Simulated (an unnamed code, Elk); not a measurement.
unnamed-code LAPW against Elk on Pd

```
Pd
1.0
     0.00000    1.94490    1.94490
     1.94490    0.00000    1.94490
     1.94490    1.94490    0.00000
Pd
1
Cartesian
  0.0000 0.0000 0.0000
```

The geometry is COD entry 9008478, unchecked; take it as a test cell.

Spin polarisation is left out, and whether a magnetic state lies lower isn't shown here.

Levels of theory: DFT, PBE, all-electron LAPW, scalar-relativistic (unnamed code); DFT, PBE, all-electron APW+lo, Dirac cores, scalar-relativistic bands (Elk 11.2.3 with local patches).

For LAPW: a Γ-centred 18×18×18 k mesh, Fermi–Dirac smearing of 0.05 eV, basis error target 0.25 meV/atom, no spin polarisation. Elk uses a Γ-centred 14×14×14 k mesh, Fermi–Dirac smearing of 0.0816 eV, R·Kmax = 8 on the mean sphere radius, lmax = 10.

Levels are in eV from the Fermi level of each run, named by the unnamed code's filling and matched by band index.

(1) Give the gap or its absence and band levels at some symmetry points as each program finds them.

(2) How closely do the listed levels (all under 8 eV) agree, and where least?

## Answers

(1) Gap: none: bands cross the Fermi level, a metal.
```json
{"quantity": "third level below zero at L (0.500, 0.500, 0.500)", "unnamed code": "-2.906", "Elk": "-2.925", "difference": "-0.019"}
{"quantity": "highest filled level at L (0.500, 0.500, 0.500)", "unnamed code": "-0.027", "Elk": "-0.042", "difference": "-0.015"}
{"quantity": "lowest empty level at L (0.500, 0.500, 0.500)", "unnamed code": "0.995", "Elk": "0.964", "difference": "-0.031"}
{"quantity": "third level below zero at Γ (0.000, 0.000, 0.000)", "unnamed code": "-2.857", "Elk": "-2.875", "difference": "-0.018"}
{"quantity": "highest filled level at Γ (0.000, 0.000, 0.000)", "unnamed code": "-1.238", "Elk": "-1.244", "difference": "-0.006"}
{"quantity": "third level below zero at K (0.375, 0.375, 0.750)", "unnamed code": "-1.987", "Elk": "-2.004", "difference": "-0.017"}
{"quantity": "highest filled level at K (0.375, 0.375, 0.750)", "unnamed code": "-0.165", "Elk": "-0.177", "difference": "-0.012"}
{"quantity": "lowest empty level at K (0.375, 0.375, 0.750)", "unnamed code": "7.122", "Elk": "7.108", "difference": "-0.014"}
```

(2) On average within 16 meV; the largest difference is 31 meV, for the lowest empty level at L (0.500, 0.500, 0.500). Mesh, smearing or basis can differ between the runs, so the differences give a measure of numerical error and don't rank the programs.

Wall-clock: unnamed code, 23 s on one thread (processor not recorded). Time covers all that its run computed. The unnamed code was a development build.
